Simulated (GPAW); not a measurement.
Ru:

```
Ru
1.0
     2.70580    0.00000    0.00000
    -1.35290    2.34329    0.00000
     0.00000    0.00000    4.28190
Ru
2
Direct
  0.66667 0.33333 0.75000
  0.33333 0.66667 0.25000
```

```yaml
Program: GPAW 26.7.0
Task: relaxation of cell and atoms
Functional: PBE
Dispersion: D3
Potentials_or_basis: GPAW PAW data sets (gpaw-data 1.2.1)
Cutoff: 600 eV
Basis: pw
k_mesh: 8 × 8 × 5
Occupations: fermi-dirac, width 0.05 eV
Spin: no spin polarisation
```

At the start: pressure -4.7 GPa; volume 13.57 Å³/atom.

**Question.** Where does the relaxation end?

**Answer.** Over 6 steps the energy falls by 2.6 meV/atom and the volume is 13.37 Å³/atom (-1.5 %); space group P6_3/mmc (No. 194, to 0.05 Å).

The path:
```tsv
step	energy change (eV)	largest force (eV/Å)	pressure (GPa)	volume (Å³)
1	0.0000	0.0001	-4.69	27.15
2	-0.0036	0.0001	-2.81	26.99
3	-0.0052	0.0000	0.30	26.73
4	-0.0052	0.0000	0.27	26.74
5	-0.0052	0.0000	0.21	26.74
6	-0.0052	0.0000	0.13	26.75
```

Final structure:
```yaml
crystal:
  lattice:
    - [2.69352, 0.00000, 0.00000]
    - [-1.34676, 2.33266, 0.00000]
    - [0.00000, 0.00000, 4.25695]
  atoms:
    - { symbol: Ru, position: [0.66667, 0.33333, 0.75000] }
    - { symbol: Ru, position: [0.33333, 0.66667, 0.25000] }
```

Caveat: the real-space grid changes only in steps as the cell moves; pairwise dispersion overbinds metals, which lowers pressure and volume.

Run time: the PBE+D3 cell relaxation behind this (2 atoms in its input) took 67 s of wall time on one thread of Arm Neoverse V1. The host was shared with other jobs, which can slow a run.
